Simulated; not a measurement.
# TaRu (P1): convergence with scf convergence dr2 threshold

Aim: find how far scf convergence dr2 threshold must go before the results for TaRu settle, at PBEsol. This setting moves, with any that are tied to it; all else stays.

All numbers are computed with an electronic-structure code; they aren't measurements. Logs are shortened: lines on timing, memory, paths and dates and some standing lists are left out, and cuts for length are marked.

### 1 The cell of the first run

The typed cell holds 2 atoms: a = 2.867 Å, b = 2.867 Å, c = 4.162 Å, α = 90.00°, β = 90.00°, γ = 109.53°.

The cell comes from a database or a generator and needn't be the stable form of this composition.

The cell isn't the ideal one: atoms moved at random, drawn with an rms of 0.05 Å.

### 2 With scf convergence dr2 threshold 0.01

input.yaml reads:

```yaml
crystal:
  lattice:
    - [1.654122, -2.341613, 0.0]
    - [1.654122, 2.341613, 0.0]
    - [0.0, 0.0, 4.162423]
  atoms:
    - { symbol: Ta, position: [0.508285, 0.509398, 0.495954] }
    - { symbol: Ru, position: [0.010428, -0.022121, -0.013838] }
hamiltonian:
  xc: pbesol
  pseudopotentials: { kind: paw }
kpoints:
  mp_grid: { grid: [7, 7, 5] }
scf:
  occupations: { method: cold, width: 0.05 }
  convergence: { dr2_threshold: 0.01 }
output:
  forces: true
  stress: true
  eigenvalues: true
```

Potentials or basis: built-in PAW.

Run with:

```sh
$ dft run input.yaml --threads 2 --pin off --max-ram 5632MiB --backend cpu --events-out ev --progress --plain --runs-dir out
```

It took 3.6 s on 2 threads of Arm Neoverse V1, shared host; peak memory 0.36 GiB.

Results:

| Item | Value |
| --- | --- |
| Free energy | -15623.1430 eV |
| Pressure | -8.1 GPa |
| Largest force | 0.512 eV/Å |
| Band gap on the k mesh | none (metal or under the smearing width) |

### 3 With scf convergence dr2 threshold 0.001

input.yaml: that of step 2 with these lines changed.

```diff
@@ -15,3 +15,3 @@
   occupations: { method: cold, width: 0.05 }
-  convergence: { dr2_threshold: 0.01 }
+  convergence: { dr2_threshold: 0.001 }
 output:
```

Potentials or basis: built-in PAW.

Run with:

```sh
$ dft run input.yaml --threads 2 --pin off --max-ram 5632MiB --backend cpu --events-out ev --progress --plain --runs-dir out
```

Run time: 3.6 s. Hardware: 2 threads of Arm Neoverse V1, shared host; peak memory 0.36 GiB.

What came out:

| Item | Value |
| --- | --- |
| Free energy | -15623.1454 eV |
| Pressure | -8.1 GPa |
| Largest force | 0.502 eV/Å |
| Band gap on the k mesh | none (metal or under the smearing width) |

### 4 With scf convergence dr2 threshold 0.0001

input.yaml: that of step 3 with these lines changed.

```diff
@@ -15,3 +15,3 @@
   occupations: { method: cold, width: 0.05 }
-  convergence: { dr2_threshold: 0.001 }
+  convergence: { dr2_threshold: 0.0001 }
 output:
```

Run with:

```sh
$ dft run input.yaml --threads 2 --pin off --max-ram 5632MiB --backend cpu --events-out ev --progress --plain --runs-dir out
```

Wall time 3.9 s (2 threads of Arm Neoverse V1, shared host); peak memory 0.36 GiB.

Results:

```
Free energy            : -15623.1454 eV
Pressure               : -8.1 GPa
Largest force          : 0.510 eV/Å
Band gap on the k mesh : none (metal or under the smearing width)
```

### 5 With scf convergence dr2 threshold 1e-05

input.yaml: that of step 4 with these lines changed.

```diff
@@ -15,3 +15,3 @@
   occupations: { method: cold, width: 0.05 }
-  convergence: { dr2_threshold: 0.0001 }
+  convergence: { dr2_threshold: 1.0e-05 }
 output:
```

Run with:

```sh
$ dft run input.yaml --threads 2 --pin off --max-ram 5632MiB --backend cpu --events-out ev --progress --plain --runs-dir out
```

Run time: 4 s. Hardware: 2 threads of Arm Neoverse V1, shared host; peak memory 0.36 GiB.

What came out:

```
Free energy            : -15623.1455 eV
Pressure               : -8.0 GPa
Largest force          : 0.502 eV/Å
Band gap on the k mesh : none (metal or under the smearing width)
```

### 6 With scf convergence dr2 threshold 1e-06

input.yaml: that of step 5 with these lines changed.

```diff
@@ -15,3 +15,3 @@
   occupations: { method: cold, width: 0.05 }
-  convergence: { dr2_threshold: 1.0e-05 }
+  convergence: { dr2_threshold: 1.0e-06 }
 output:
```

Potentials or basis: built-in PAW.

Run with:

```sh
$ dft run input.yaml --threads 2 --pin off --max-ram 5632MiB --backend cpu --events-out ev --progress --plain --runs-dir out
```

It took 4.1 s on 2 threads of Arm Neoverse V1, shared host; peak memory 0.36 GiB.

Results (log left out):

```yaml
Free_energy: -15623.1455 eV
Pressure: -8.0 GPa
Largest_force: 0.502 eV/Å
Band_gap_on_the_k_mesh: none (metal or under the smearing width)
```

### 7 With scf convergence dr2 threshold 1e-07

input.yaml: that of step 6 with these lines changed.

```diff
@@ -15,3 +15,3 @@
   occupations: { method: cold, width: 0.05 }
-  convergence: { dr2_threshold: 1.0e-06 }
+  convergence: { dr2_threshold: 1.0e-07 }
 output:
```

Run with:

```sh
$ dft run input.yaml --threads 2 --pin off --max-ram 5632MiB --backend cpu --events-out ev --progress --plain --runs-dir out
```

Wall time 3.9 s (2 threads of Arm Neoverse V1, shared host); peak memory 0.36 GiB.

It converged, with:

- Free energy: -15623.1455 eV
- Pressure: -8.0 GPa
- Largest force: 0.502 eV/Å
- Band gap on the k mesh: none (metal or under the smearing width)

### 8 With scf convergence dr2 threshold 1e-09

input.yaml: that of step 7 with these lines changed.

```diff
@@ -15,3 +15,3 @@
   occupations: { method: cold, width: 0.05 }
-  convergence: { dr2_threshold: 1.0e-07 }
+  convergence: { dr2_threshold: 1.0e-09 }
 output:
```

Run with:

```sh
$ dft run input.yaml --threads 2 --pin off --max-ram 5632MiB --backend cpu --events-out ev --progress --plain --runs-dir out
```

Wall time 4.2 s (2 threads of Arm Neoverse V1, shared host); peak memory 0.36 GiB.

The run converged. Its results:

| Quantity | Value |
| --- | --- |
| Free energy | -15623.1455 eV |
| Pressure | -8.0 GPa |
| Largest force | 0.502 eV/Å |
| Band gap on the k mesh | none (metal or under the smearing width) |

### 9 With scf convergence dr2 threshold 1e-11

input.yaml: that of step 8 with these lines changed.

```diff
@@ -15,3 +15,3 @@
   occupations: { method: cold, width: 0.05 }
-  convergence: { dr2_threshold: 1.0e-09 }
+  convergence: { dr2_threshold: 1.0e-11 }
 output:
```

Potentials or basis: built-in PAW.

Run with:

```sh
$ dft run input.yaml --threads 2 --pin off --max-ram 5632MiB --backend cpu --events-out ev --progress --plain --runs-dir out
```

Output:

```text
Warning: RAYON_NUM_THREADS=2 ignored (pool sized by the plan → 2); use --threads N
Engine: dft, aarch64-unknown-linux-gnu
Pseudopotentials: kind: paw
Pseudopotential: Ta, paw, valence charge 13, recommended cutoff 420 eV (normal), Ta.paw
Pseudopotential: Ru, paw, valence charge 16, recommended cutoff 420 eV (normal), Ru.paw
Functional definition: PBEsol
  exchange = pbesol_x
  correlation = pbesol_c
Crystal: 2 atoms, lattice volume = 32.245 Å³
Basis set: ecut = 420 eV, 627 PW (Γ), exchange–correlation on 40×40×60 points (8 copies of the dense FFT grid, shifted against one another)
Bands: 19, of which v1, the nominal top of the filled ones, is band 15 counted from 1 (14 counted from 0)
Symmetry: 1 space group operations
Space group: P1 (ITA 1), of the structure as read, at distance tolerance 3.2e-5 Å
k-points: 123 of 245 (time reversal used)
Non-local potential: Ta, projectors of the file, l = 0: 3, l = 1: 2, l = 2: 2, l = 3: 1
Non-local potential: Ru, projectors of the file, l = 0: 3, l = 1: 2, l = 2: 2, l = 3: 1
PAW form: soft (Blöchl's): semilocal exchange-correlation on the pseudo side does not see the compensation charge
PAW frozen core: Ta, regenerated for the run's functional, and the local potential with it (the file was generated under x = pbe(κ = 0.804, μ = 0.2195149727645171), c = pbe(β = 0.06672455060314922))
PAW frozen core: Ru, regenerated for the run's functional, and the local potential with it (the file was generated under x = pbe(κ = 0.804, μ = 0.2195149727645171), c = pbe(β = 0.06672455060314922))
PAW one-centre angular grid: Ta, 590 points (default); XC on 64 Gauss nodes
PAW one-centre angular grid: Ru, 590 points (default); XC on 64 Gauss nodes
Initial density: superposition of atomic densities (neutral atoms: chi_scale 0, normalization atom), corrected by the library's trained network
Initial wavefunctions: pseudopotential atomic-orbital guess
Functional: x = pbesol(κ = 0.804, μ = 0.12345679012345678), c = pbesol(β = 0.046)
SCF iter   1: F=—  HF=-15623.160241 eV  |F-HF|=—  |Δ(HF+E_count)|=         —  Δρ=1.65e-2  dr2=1.53e-1  ethr=1.77e-3  ⟨swp⟩=5.6  Hψ=10064  notcnv=0
preconditioner: auto → none  [metal: Δε(μ)=0.008 eV  Ē_g=5.444 eV  σ=0.050 eV  W_gap=0.11  n_scr=6 (ndim 8)  ℏωp=23.6 eV  f_vac=0.000  D(μ)=3.91/eV (n_scr^D=50)  sad-step TF]
SCF iter   2: F=—  HF=-15623.153607 eV  |F-HF|=—  |Δ(HF+E_count)|=   6.63e-3  S|Δr|=    0.00e0  Δρ=1.10e-2  dr2=8.26e-2  ethr=5.28e-4  ⟨swp⟩=1.2  Hψ=3349  notcnv=0
SCF iter   3: F=—  HF=-15623.145904 eV  |F-HF|=—  |Δ(HF+E_count)|=   7.70e-3  S|Δr|=    0.00e0  Δρ=2.94e-3  dr2=3.20e-3  ethr=2.85e-4  ⟨swp⟩=1.9  Hψ=2562  notcnv=0
SCF iter   4: F=—  HF=-15623.145498 eV  |F-HF|=—  |Δ(HF+E_count)|=   4.06e-4  S|Δr|=    0.00e0  Δρ=9.76e-4  dr2=1.23e-4  ethr=1.10e-5  ⟨swp⟩=2.2  Hψ=3506  notcnv=0  defer=1
SCF iter   5: F=—  HF=-15623.145486 eV  |F-HF|=—  |Δ(HF+E_count)|=   1.23e-5  S|Δr|=    0.00e0  Δρ=2.53e-4  dr2=4.53e-5  ethr=4.24e-7  ⟨swp⟩=2.5  Hψ=3931  notcnv=0  defer=1
SCF iter   6: F=—  HF=-15623.145468 eV  |F-HF|=—  |Δ(HF+E_count)|=   1.76e-5  S|Δr|=    0.00e0  Δρ=7.01e-5  dr2=1.24e-6  ethr=1.56e-7  ⟨swp⟩=2.0  Hψ=3103  notcnv=0  defer=1
SCF iter   7: F=—  HF=-15623.145467 eV  |F-HF|=—  |Δ(HF+E_count)|=   1.20e-6  S|Δr|=    0.00e0  Δρ=2.27e-5  dr2=1.38e-7  ethr=4.28e-9  ⟨swp⟩=2.2  Hψ=3421  notcnv=0  defer=9
SCF iter   8: F=—  HF=-15623.145467 eV  |F-HF|=—  |Δ(HF+E_count)|=   2.14e-8  S|Δr|=    0.00e0  Δρ=6.04e-6  dr2=3.15e-9  ethr=4.76e-10  ⟨swp⟩=2.5  Hψ=3512  notcnv=0  defer=9
SCF iter   9: F=—  HF=-15623.145467 eV  |F-HF|=—  |Δ(HF+E_count)|=  8.91e-10  S|Δr|=    0.00e0  Δρ=1.26e-6  dr2=1.66e-10  ethr=1.09e-11  ⟨swp⟩=2.2  Hψ=4050  notcnv=0  defer=9
SCF iter  10: F=-15623.145467 eV  HF=-15623.145467 eV  |F-HF|=0.00e0  |Δ(HF+E_count)|=  1.46e-11  S|Δr|=    0.00e0  Δρ=1.53e-7  dr2=6.33e-12  ethr=1.00e-12  ⟨swp⟩=6.1  Hψ=11494  notcnv=0
SCF 1 converged in 10 iterations: F = -15623.145467 eV  dr2 = 6.33e-12
SCF converged after 10 iterations
Stability not checked: this state was not tested for a lower state beside it, because cold or Methfessel-Paxton smearing, or corrected tetrahedra, fill the levels in a way that the test cannot read (fill_not_monotonic; see scf.lower_state_search)
Free energy (F): -15623.145467 eV
Harris-Foulkes:  -15623.145467 eV  (|F-HF|=0.00e0)
Internal energy: -15623.145136 eV  (E = F + TS)
E sigma→0 (E₀):  -15623.145357 eV
Entropy (-TS):   -0.000331 eV (-0.166 meV/atom)
Fermi energy:    20.387574 eV
--- Per-component energies (eV) ---
  E_band       = -188.952569
  E_kinetic    = 879.176285
  E_local      = -1975.846590  (includes V_loc(G=0)·N_el)
  E_nonlocal   = 362.663315
  E_hartree    = 662.355222
  E_xc         = -405.911617
  E_vxc        = -441.752461  (∫ρ·V_xc dr)
  E_paw        = -11672.179929  (= ΣΔE_a)
  E_vpaw       = -337.903570  (= ΣTr[D̂ρ^β])
  E_aug_tail   = -0.000052  (compensation charges beyond the density's cutoff)
  E_ewald      = -3473.868713
  E_core_change = 0.466942  (= ΣΔE_core)
  E_smearing   = -0.000331  (= −TS)
  E_closure    = -0.000000  (closes the sum)
  Σ components = -15623.145467   (vs F -15623.145467, Δ=0.00e0)
--- Forces (eV/Å), atoms counted from 1 ---
  atom   1  Ta    -0.23248070    -0.27041029    -0.35330627
  atom   2  Ru     0.23248117     0.27041012     0.35330568
  max |Σ_I F_I| component: 5.87e-7 eV/Å
--- Stress (GPa, compression-positive) ---
       -5.852720      -0.176413       0.118055
       -0.176413      -8.623229       0.217863
        0.118055       0.217863      -9.665183
  P = ⅓ Tr σ = -8.0470 GPa (-80.470 kbar)
--- Band table (eV; the first three rows and the last of 123) ---
  k-point 0: bands = ["-52.1928", "-47.4600", "-22.3190", "-22.1007", "-21.9502", "-14.0247", "-13.6125", "-13.4556", "12.1773", "14.9470", "16.7551", "17.7518", "18.7995", "20.0435", "20.0672", "21.3563", "22.8767", "23.8913", "24.0986"]
  k-point 1: bands = ["-52.1923", "-47.4610", "-22.3087", "-22.0994", "-21.9501", "-14.0534", "-13.6187", "-13.4554", "12.6664", "15.1411", "16.9160", "18.1705", "18.9420", "19.7221", "20.0169", "20.3750", "22.2230", "23.5392", "23.9438"]
  k-point 2: bands = ["-52.1914", "-47.4627", "-22.2920", "-22.0972", "-21.9500", "-14.0998", "-13.6287", "-13.4550", "13.8459", "15.2921", "17.2793", "18.7106", "18.9291", "19.3211", "19.5173", "19.9212", "20.8650", "23.0544", "23.2142"]
  k-point 122: bands = ["-52.1599", "-47.4019", "-22.3172", "-22.2604", "-22.0728", "-14.2973", "-13.9665", "-13.6806", "15.5667", "16.2865", "17.1461", "17.4154", "17.9873", "18.9991", "20.3460", "21.5655", "22.7817", "23.8365", "25.5028"]
```

It took 4.8 s on 2 threads of Arm Neoverse V1, shared host; peak memory 0.36 GiB.

Results:

| Item | Value |
| --- | --- |
| Free energy | -15623.1455 eV |
| Pressure | -8.0 GPa |
| Largest force | 0.502 eV/Å |
| Band gap on the k mesh | none (metal or under the smearing width) |

### 10 Summary

```csv
scf convergence dr2 threshold,"energy less the tightest run, at zero smearing (meV/atom)",pressure (GPa),largest force (eV/Å),SCF cycles,CPU time (s),peak memory (GiB)
0.01,1.22,-8.10,0.512,3,7.1,0.36
0.001,0.03,-8.06,0.502,4,7,0.36
0.0001,0.01,-8.06,0.510,5,7.5,0.36
1e-05,0.00,-8.05,0.502,6,7.9,0.36
1e-06,0.00,-8.05,0.502,7,7.9,0.36
1e-07,0.00,-8.05,0.502,8,7.5,0.36
1e-09,0.00,-8.05,0.502,9,8.2,0.36
1e-11,0.00,-8.05,0.502,10,9.3,0.36
```

Against the tightest run, the energy stays within 1 meV/atom from 0.001 on; the pressure stays within 0.1 GPa from 0.01 on; the largest force stays within 0.005 eV/Å from 1e-05 on. The tightest run that finished is the yardstick and may itself not be fully converged.

Caveats: the PAW data sets come from PBE, with cores solved anew for the run's functional, which leaves a small shift of forces and pressure.
